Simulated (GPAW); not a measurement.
# TiZn (Pm-3m) in GPAW: settings compared

Aim: see how the results for TiZn move with the level of theory and the settings. Levels: PBE, PBEsol. Tasks: single point.

All numbers are computed with GPAW 26.7.0; they aren't measurements. Logs are shortened: lines on timing, memory, paths and dates and some standing lists are left out, and cuts for length are marked. The log counts tension as positive stress, the text compression.

### Step 1. Starting point

Symmetry: Pm-3m, No. 221, cubic system. The conventional cell has a = 3.124 Å, b = 3.124 Å, c = 3.124 Å, α = 90.00°, β = 90.00°, γ = 90.00°. Zn (site symmetry m-3m) is surrounded by 8 Ti at 2.71 Å. Ti (site symmetry m-3m) is surrounded by 8 Zn at 2.71 Å.

The cell comes from a database or a generator and needn't be the stable form of this composition.

### Step 2. Single point, PBE

The input, run.py:

```python
from ase import Atoms
from ase.dft.bandgap import bandgap
from ase.io import write
from ase.units import GPa
from gpaw import GPAW, PW

atoms = Atoms(['Zn', 'Ti'],
              cell=[[3.12374757, 0.0, 0.0],
                    [0.0, 3.12374757, 0.0],
                    [0.0, 0.0, 3.12374757]],
              scaled_positions=[[0.0, 0.0, 0.0],
                                [0.5, 0.5, 0.5]],
              pbc=True)

calc = GPAW(mode=PW(600),
            xc='PBE',
            kpts={'size': (9, 9, 9), 'gamma': True},
            occupations={'name': 'methfessel-paxton', 'order': 0, 'width': 0.05},
            nbands=23,
            convergence={'density': 1e-05, 'energy': 1e-05},
            maxiter=150,
            txt='gpaw.txt')
atoms.calc = calc
energy = atoms.get_potential_energy()
forces = atoms.get_forces()
stress = atoms.get_stress()
calc.write('gs.gpw')
write('result.traj', atoms)
print(f'Energy: {energy:.6f} eV')
print('Forces (eV/A):')
print(forces.round(4))
print('Stress (GPa):', (stress / GPa).round(3))
print('Fermi level:', round(calc.get_fermi_level(), 4), 'eV')
print(f'Gap: {bandgap(calc)[0]:.4f} eV, direct: {bandgap(calc, direct=True)[0]:.4f} eV')
```

Potentials or basis: GPAW PAW data sets (gpaw-data 1.2.1), pw.

On the command line:

```
$ OMP_NUM_THREADS=1 python run.py
```

gpaw.txt:

```text
__  _  _
 | _ |_)|_||  |
 |__||  | ||/\| - 26.7.0

Input parameters:
  mode=PW(ecut=600.0),
  convergence={'density': 1e-05, 'energy': 1e-05},
  kpts=MonkhorstPack(size=(9, 9, 9), gamma=True),
  maxiter=150,
  nbands=23,
  occupations=Occupations(name='methfessel-paxton', order=0, width=0.05),
  xc=XC(name='PBE')

Diagonalizing LCAO Hamiltonian
Converting LCAO to pw mode
   .-------.
  /|       |
 * |       |
 | |  Ti   |
 | .-------.
 |/       /
 Zn------*

Atoms  # Å, Bohr magnetons
|   | symbol |        x |        y |        z |    initial magnetic moments |
|---|--------|----------|----------|----------|-----------------------------|
| 0 |     Zn | 0.000000 | 0.000000 | 0.000000 | ( 0.0000,  0.0000,  0.0000) |
| 1 |     Ti | 1.561874 | 1.561874 | 1.561874 | ( 0.0000,  0.0000,  0.0000) |

Unit cell  # Å
| periodic |        x |        y |        z |  lengths |    angles |
|----------|----------|----------|----------|----------|-----------|
|      yes | 3.123748 | 0.000000 | 0.000000 | 3.123748 | 90.000000 |
|      yes | 0.000000 | 3.123748 | 0.000000 | 3.123748 | 90.000000 |
|      yes | 0.000000 | 0.000000 | 3.123748 | 3.123748 | 90.000000 |

Number of symmetries: 48
Symmetry operations  # r_c * U_cc + t_c -> r_c
|    | kind |            matrix            |
|----|------|------------------------------|
|  0 |  E   |  1, 0, 0,  0, 1, 0,  0, 0, 1 |
|  1 |  σ   |  1, 0, 0,  0, 1, 0,  0, 0,-1 |
|  2 |  σ   |  1, 0, 0,  0, 0, 1,  0, 1, 0 |
|  3 |  C4  |  1, 0, 0,  0, 0, 1,  0,-1, 0 |
|  4 |  C4  |  1, 0, 0,  0, 0,-1,  0, 1, 0 |
|  5 |  σ   |  1, 0, 0,  0, 0,-1,  0,-1, 0 |
|  6 |  σ   |  1, 0, 0,  0,-1, 0,  0, 0, 1 |
|  7 |  C2  |  1, 0, 0,  0,-1, 0,  0, 0,-1 |
|  8 |  σ   |  0, 1, 0,  1, 0, 0,  0, 0, 1 |
|  9 |  C2  |  0, 1, 0,  1, 0, 0,  0, 0,-1 |
| 10 |  C3  |  0, 1, 0,  0, 0, 1,  1, 0, 0 |
| 11 |  S6  |  0, 1, 0,  0, 0, 1, -1, 0, 0 |
| 12 |  S6  |  0, 1, 0,  0, 0,-1,  1, 0, 0 |
| 13 |  C3  |  0, 1, 0,  0, 0,-1, -1, 0, 0 |
| 14 |  C4  |  0, 1, 0, -1, 0, 0,  0, 0, 1 |
| 15 |  S4  |  0, 1, 0, -1, 0, 0,  0, 0,-1 |
| 16 |  C3  |  0, 0, 1,  1, 0, 0,  0, 1, 0 |
| 17 |  S6  |  0, 0, 1,  1, 0, 0,  0,-1, 0 |
| 18 |  σ   |  0, 0, 1,  0, 1, 0,  1, 0, 0 |
| 19 |  C4  |  0, 0, 1,  0, 1, 0, -1, 0, 0 |
| 20 |  C2  |  0, 0, 1,  0,-1, 0,  1, 0, 0 |
| 21 |  S4  |  0, 0, 1,  0,-1, 0, -1, 0, 0 |
| 22 |  S6  |  0, 0, 1, -1, 0, 0,  0, 1, 0 |
| 23 |  C3  |  0, 0, 1, -1, 0, 0,  0,-1, 0 |
| 24 |  S6  |  0, 0,-1,  1, 0, 0,  0, 1, 0 |
| 25 |  C3  |  0, 0,-1,  1, 0, 0,  0,-1, 0 |
| 26 |  C4  |  0, 0,-1,  0, 1, 0,  1, 0, 0 |
| 27 |  σ   |  0, 0,-1,  0, 1, 0, -1, 0, 0 |
| 28 |  S4  |  0, 0,-1,  0,-1, 0,  1, 0, 0 |
| 29 |  C2  |  0, 0,-1,  0,-1, 0, -1, 0, 0 |
| 30 |  C3  |  0, 0,-1, -1, 0, 0,  0, 1, 0 |
| 31 |  S6  |  0, 0,-1, -1, 0, 0,  0,-1, 0 |
| 32 |  C4  |  0,-1, 0,  1, 0, 0,  0, 0, 1 |
| 33 |  S4  |  0,-1, 0,  1, 0, 0,  0, 0,-1 |
| 34 |  S6  |  0,-1, 0,  0, 0, 1,  1, 0, 0 |
| 35 |  C3  |  0,-1, 0,  0, 0, 1, -1, 0, 0 |
| 36 |  C3  |  0,-1, 0,  0, 0,-1,  1, 0, 0 |
| 37 |  S6  |  0,-1, 0,  0, 0,-1, -1, 0, 0 |
| 38 |  σ   |  0,-1, 0, -1, 0, 0,  0, 0, 1 |
| 39 |  C2  |  0,-1, 0, -1, 0, 0,  0, 0,-1 |
| 40 |  σ   | -1, 0, 0,  0, 1, 0,  0, 0, 1 |
| 41 |  C2  | -1, 0, 0,  0, 1, 0,  0, 0,-1 |
| 42 |  C2  | -1, 0, 0,  0, 0, 1,  0, 1, 0 |
| 43 |  S4  | -1, 0, 0,  0, 0, 1,  0,-1, 0 |
| 44 |  S4  | -1, 0, 0,  0, 0,-1,  0, 1, 0 |
| 45 |  C2  | -1, 0, 0,  0, 0,-1,  0,-1, 0 |
| 46 |  C2  | -1, 0, 0,  0,-1, 0,  0, 0, 1 |
| 47 |  i   | -1, 0, 0,  0,-1, 0,  0, 0,-1 |

BZ-sampling:
  Number of BZ points: 729
  Number of IBZ points: 35

  Monkhorst-Pack size: [9, 9, 9]
  Monkhorst-Pack shift: [0, 0, 0]

K-points  # in reciprocal-cell coordinates
|     |                                coordinates |     weight |
|-----|--------------------------------------------|------------|
|   0 | (  0.00000000,   0.00000000,   0.00000000) | 0.00137174 |
|   1 | (  0.11111111,   0.00000000,   0.00000000) | 0.00823045 |
|   2 | (  0.11111111,   0.11111111,   0.00000000) | 0.01646091 |
|   3 | (  0.11111111,   0.11111111,   0.11111111) | 0.01097394 |
|   4 | (  0.22222222,   0.00000000,   0.00000000) | 0.00823045 |
|   5 | (  0.22222222,   0.11111111,   0.00000000) | 0.03292181 |
|   6 | (  0.22222222,   0.11111111,   0.11111111) | 0.03292181 |
|   7 | (  0.22222222,   0.22222222,   0.00000000) | 0.01646091 |
|   8 | (  0.22222222,   0.22222222,   0.11111111) | 0.03292181 |
|   9 | (  0.22222222,   0.22222222,   0.22222222) | 0.01097394 |
| ... |                                            |            |
|  34 | (  0.44444444,   0.44444444,   0.44444444) | 0.01097394 |

Plane wave coefficients: 1029
Cutoff: 600.0 eV

Spin-components: 1 (collinear spins)
Bands:           23
Projectors:      12
Spin-degeneracy: 2
Datatype:        complex128

Parallelization:
  kpt:    1
  domain: 1
  band:   1

Density:
  Valence electrons: 24.0
  Components: 1
  Grid points: [18 18 18]
  Charge: 0.0  # |e|

Potential:
  Grid points: [18 18 18]

species:
  Zn:
    name:    Zinc
    Z:       30.0
    valence: 12
    core:    18
    charge:  0.0  # [|e|]
    compensation charges:
      type: gauss
      rc: 0.37  # [Å]
      lmax: 2
    cutoffs:
      filter: 2.14  # [Å]
      core: 2.28  # [Å]
    projectors
    | kind |    occ | energy [eV] | rcut [Å] |
    |------|--------|-------------|----------|
    |   4s |  2.000 |      -5.977 |    1.286 |
    |   4p |  0.000 |      -1.117 |    1.270 |
    |   3d | 10.000 |     -10.142 |    1.180 |
    |    s |        |      21.234 |    1.286 |
    |    p |        |      26.095 |    1.270 |
    |    d |        |      17.070 |    1.180 |

    Using partial waves for Zn as LCAO basis

  Ti:
    name:    Titanium
    Z:       22.0
    valence: 12
    core:    10
    charge:  0.0  # [|e|]
    compensation charges:
      type: gauss
      rc: 0.38  # [Å]
      lmax: 2
    cutoffs:
      filter: 2.23  # [Å]
      core: 1.02  # [Å]
    projectors
    | kind |    occ | energy [eV] | rcut [Å] |
    |------|--------|-------------|----------|
    |   3s |  2.000 |     -62.623 |    1.270 |
    |   4s |  2.000 |      -4.466 |    1.270 |
    |   3p |  6.000 |     -38.862 |    1.058 |
    |   4p |  0.000 |      -1.466 |    1.058 |
    |   3d |  2.000 |      -4.258 |    1.058 |
    |    d |        |      22.953 |    1.058 |

    Using partial waves for Ti as LCAO basis

Reference energy: -72085.340935  # eV

eigensolver:
  PPCG
  Converge bands: occupied
  niter=2

density mixing:
  MSR1-Mixer
  Pratt-step length: 0.05
  Maximum mixing coefficient: 0.75
  Old densities: 10
  SVD Regularization: 0.005
  Good broyden scale: 1.0
  Trust region scale: 1.0
  Backstep threshold: 4.0
  History deletion threshold: 6.0
  Fourier metric: weight=20.0, sigma=0.015

occupation numbers:
  Methfessel-Paxton:
    width: 0.0500  # eV
    order: 0

poisson solver:
  ecut: 4800.0  # eV

xc functional:
  name: PBE with 2 nearest neighbor stencil

convergence criteria:
- Maximum integral of absolute [dens]ity change: 1e-05 electrons / valence electron
- Maximum [total energy] change in last 3 cyles: 1e-05 eV / valence electron
- Maximum integral of absolute [eigenst]ate change: 4e-08 eV^2 / valence electron
maximum number of iterations: 150

SCF iterations
|iter     | |      energy | eigst |  dens |
|---------|-|-------------|-------|-------|
|iter:   1| |   -8.711305 | -0.00 |       |
|iter:   2| |   -8.567715 | -2.35 | -1.29 |
|iter:   3| |   -8.251578 | -1.54 | -1.35 |
|iter:   4| |   -8.241806 | -2.71 | -1.82 |
|iter:   5| |   -8.243346 | -3.56 | -2.15 |
|iter:   6| |   -8.243709 | -3.67 | -2.51 |
|iter:   7| |   -8.243792 | -5.03 | -3.23 |
|iter:   8| |   -8.243811c| -5.67 | -3.68 |
|iter:   9| |   -8.243813c| -6.91 | -4.37 |
|iter:  10| |   -8.243813c| -7.37 | -4.72 |
|iter:  11| |   -8.243813c| -7.96c| -5.76c|

Converged in 11 steps
Energy contributions relative to reference atoms: (reference = -72085.340935)

Energy contributions:
  Kinetic:           2.353397
  Coulomb:          -0.605877
  Zero:             -0.034227
  External:          0.000000
  Xc:               -9.957093
  Entropy:          -0.000026
  Spinorbit:         0.000000
  ----------------------------
  Free energy:      -8.243826
  Extrapolated:     -8.243813

dipole moment: (-6.094874, -6.094874, -6.094874)  # |e|*Ang

Fermi level: 8.123
Eigenvalues  # (at kpt = [0.000, 0.000, 0.000])
| band index |      eig [eV] | occ [0-2] |
|------------|---------------|-----------|
|          0 |       -48.813 |     2.000 |
|        ... |               |           |
|          4 |        -0.398 |     2.000 |
|          5 |         0.724 |     2.000 |
|          6 |         0.724 |     2.000 |
|          7 |         1.220 |     2.000 |
|          8 |         1.220 |     2.000 |
|          9 |         1.220 |     2.000 |
|         10 |         7.559 |     2.000 |
|         11 |         7.559 |     2.000 |
|         12 |        10.324 |     0.000 |
|         13 |        10.324 |     0.000 |
|         14 |        10.324 |     0.000 |
|         15 |        14.505 |     0.000 |
|         16 |        14.505 |     0.000 |
|         17 |        14.505 |     0.000 |
|         18 |        20.622 |     0.000 |
|         19 |        20.622 |     0.000 |
|        ... |               |           |
|         22 |        27.721 |     0.000 |

Gap: 0.198 eV
Transition (v -> c):
  (s=0, k=23, n=11, [0.44, 0.22, 0.00]) -> (s=0, k=30, n=12, [0.44, 0.44, 0.00])
Direct/indirect transitions are different
Direct gap: 0.372 eV
Transition at: (s=0, k=24, n=11, [0.44, 0.22, 0.11])

Forces  # eV/Ang
|        x |        y |        z |
|----------|----------|----------|
| -0.00000 |  0.00000 |  0.00000 |  # Zn   0
| -0.00000 | -0.00000 | -0.00000 |  # Ti   1

Stress tensor  # eV/Ang^3
|         x |         y |         z |
|-----------|-----------|-----------|
| -0.012907 | -0.000000 |  0.000000 |
| -0.000000 | -0.012907 |  0.000000 |
|  0.000000 |  0.000000 | -0.012907 |

# Writing to gs.gpw (mode='')
```

Wall time 20 s (1 thread of Arm Neoverse V1, shared host); peak memory 0.15 GiB.

What came out:

```yaml
Free_energy: -8.2438 eV
Pressure: 2.1 GPa
Band_gap_on_the_k_mesh: 0.20 eV, indirect (least direct gap 0.37 eV)
```

Levels at points of the mesh, in eV from the valence-band top:
| k point | band 8 | band 9 | band 10 | band 11 | band 12 | band 13 | band 14 | band 15 | band 16 | band 17 |
| --- | --- | --- | --- | --- | --- | --- | --- | --- | --- | --- |
| (0.00, 0.00, 0.00) | -6.80 | -6.80 | -6.80 | -0.46 | -0.46 | 2.30 | 2.30 | 2.30 | 6.49 | 6.49 |

Caveat: an odd mesh through Γ misses points on the zone boundary, where band edges often lie. PBE gaps usually lie below the measured ones, often by a third to a half.

### Step 3. Single point, PBEsol

Changes to run.py since step 2:

```diff
@@ -1,17 +1,12 @@
-from ase import Atoms
 from ase.dft.bandgap import bandgap
-from ase.io import write
+from ase.io import read, write
 from ase.units import GPa
-from gpaw import GPAW, PW
+from gpaw import GPAW, PW, setup_paths
 
-atoms = Atoms(['Zn', 'Ti'],
-              cell=[[3.12374757, 0.0, 0.0],
-                    [0.0, 3.12374757, 0.0],
-                    [0.0, 0.0, 3.12374757]],
-              scaled_positions=[[0.0, 0.0, 0.0],
-                                [0.5, 0.5, 0.5]],
-              pbc=True)
+setup_paths.insert(0, '.')
+
+atoms = read('POSCAR')
 
 calc = GPAW(mode=PW(600),
-            xc='PBE',
+            xc='PBEsol',
             kpts={'size': (9, 9, 9), 'gamma': True},
```

The input, POSCAR:

```
TiZn
1.0
    3.1237475700      0.0000000000      0.0000000000
    0.0000000000      3.1237475700      0.0000000000
    0.0000000000      0.0000000000      3.1237475700
Zn Ti
1 1
Direct
    0.0000000000      0.0000000000      0.0000000000
    0.5000000000      0.5000000000      0.5000000000
```

Potentials or basis: PAW data sets generated in the run's folder for this functional, pw.

On the command line:

```
$ gpaw-setup -f PBEsol Ti Zn
$ OMP_NUM_THREADS=1 python run.py
```

It took 24 s on 1 thread of Arm Neoverse V1, shared host; peak memory 0.15 GiB.

It converged, with:

| Quantity | Value |
| --- | --- |
| Free energy | -9.2609 eV |
| Pressure | -3.1 GPa |
| Band gap on the k mesh | 0.20 eV, indirect (least direct gap 0.36 eV) |

Levels at points of the mesh, in eV from the valence-band top:
| k point | band 10 | band 11 | band 12 | band 13 | band 14 | band 15 |
| --- | --- | --- | --- | --- | --- | --- |
| (0.00, 0.00, 0.00) | -6.80 | -0.46 | -0.46 | 2.29 | 2.29 | 2.29 |

Caveat: an odd mesh through Γ misses points on the zone boundary, where band edges often lie.
